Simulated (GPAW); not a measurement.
Runs of GPAW 26.7.0 on SiRu. It takes space group Pm-3m (No. 221, cubic). The conventional cell has a = 2.916 Å, b = 2.916 Å, c = 2.916 Å, α = 90.00°, β = 90.00°, γ = 90.00°. Ru (site symmetry m-3m) is surrounded by 8 Si at 2.53 Å. Si (site symmetry m-3m) has 8 Ru at 2.53 Å as nearest neighbours. The cell comes from a database or a generator and needn't be the stable form of this composition.

```csv
task,level,potentials or basis,spin,cell,band path,band points,spin axis theta (degrees),spin axis phi (degrees),gap on the mesh (eV),pressure (GPa)
band structure,PBEsol,"PAW data sets generated in the run's folder for this functional, pw",off,as given,"GXMGRX,MR",100,-,-,-,-0.2
band structure,LDA,"the program's PAW data sets (release 1.2.1) made for this functional, pw",off,as given,"GXMGRX,MR",100,-,-,-,(a)
single point,PBEsol,"PAW data sets generated in the run's folder for this functional, pw",off,as given,-,-,-,-,none,-0.2
single point,PBEsol,"PAW data sets generated in the run's folder for this functional, pw",off,"atoms moved at random, drawn with an rms of 0.05 Å",-,-,-,-,none,0.5
band structure,TASK,"GPAW PAW data sets (gpaw-data 1.2.1), pw","SOC, no magnetisation",as given,"GXMGRX,MR",60,90,0,-,5.3
```

Alike in all rows: k mesh 9 × 9 × 9; cutoff (eV) 600; smearing fermi-dirac 0.05 eV.

Task: Fill in the values left out.

Result: (a) -5.3.

Caveats: spin-orbit coupling was added after a scalar SCF, so levels and gaps hold it while energy, forces, pressure and moments don't (some runs); this program's spin-orbit splittings come out too wide for heavy elements (some runs); the PAW data sets were made with another functional, which shifts forces and pressure a little (some runs).

A k mesh can miss the band edges, and rows without SOC leave out spin-orbit coupling on Ru.

A gap of «none» marks a metal or a gap under the smearing width.

Runs at the PBE level aren't shown here.

Wall-clock times with 2 atoms in the input: LDA band structure, 57 s; PBEsol band structure, 67 s; TASK band structure, 1.9 min; PBEsol single point (2 runs), 32 s to 3.7 min each. They ran on one thread of AMD EPYC 7R43 (Zen 3) or Intel Xeon at 2.5 GHz (Skylake/Cascade Lake). The times give a sense of scale, and aren't a controlled comparison. The hosts were shared, so the times are rough.
